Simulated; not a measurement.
The system is KCeS2.

```
Ce K S
1.0
     2.11792    1.22278    7.32508
    -2.11792    1.22278    7.32508
     0.00000   -2.44556    7.32508
Ce K S
1 1 2
Direct
  0.00000 0.00000 0.00000
  0.50000 0.50000 0.50000
  0.73612 0.73612 0.73612
  0.26388 0.26388 0.26388
```

The cell is a database's computed one.

Alike in all runs: program unnamed; functional PBEsol; potentials or basis built-in PAW; cutoff 420 eV (not typed: the program's choice for these potentials); k mesh 7 × 7 × 7; occupations fermi-dirac, width 0.05 eV.

The same cell was started in several ways:

| start | free energy over the lowest (meV/atom) | net moment (μB) | site or absolute moments (μB) | gap |
| --- | --- | --- | --- | --- |
| no spin polarisation | 32.4 | - | - | none (metal or under the smearing width) |
| collinear spin, random start of up to 0.93 μB | 0.0 | 1.00 | Ce +0.94; K +0.00; S -0.02 | - |
| collinear spin, ferromagnetic start of up to 1 μB | 0.0 | 1.00 | Ce +0.94; K +0.00; S -0.02 | - |
| collinear spin, ferromagnetic start of up to 2.5 μB | 0.0 | 1.00 | Ce +0.94; K +0.00; S -0.02 | - |

Allowing spin polarisation gains 32 meV/atom. A still lower state may exist.

Caveats: without U or exact exchange the f levels are misplaced, which can close gaps and shift moments and volumes; the magnetic or orbital state may not be the lowest (some runs); spin-orbit coupling is left out, which moves the levels of the heavy elements (some runs).

Timing: 4 timed runs behind this (PBEsol single point; inputs of 4 atoms) needed 4.8 to 18 s of wall time each, on 2 threads of Intel Xeon Platinum 8259CL (Skylake/Cascade Lake). Launch command: `dft run input.yaml --threads 2 --pin off --max-ram 5632MiB --backend cpu --events-out ev --progress --plain --runs-dir out`. The hosts were shared, so the times are rough. The program was a development build.
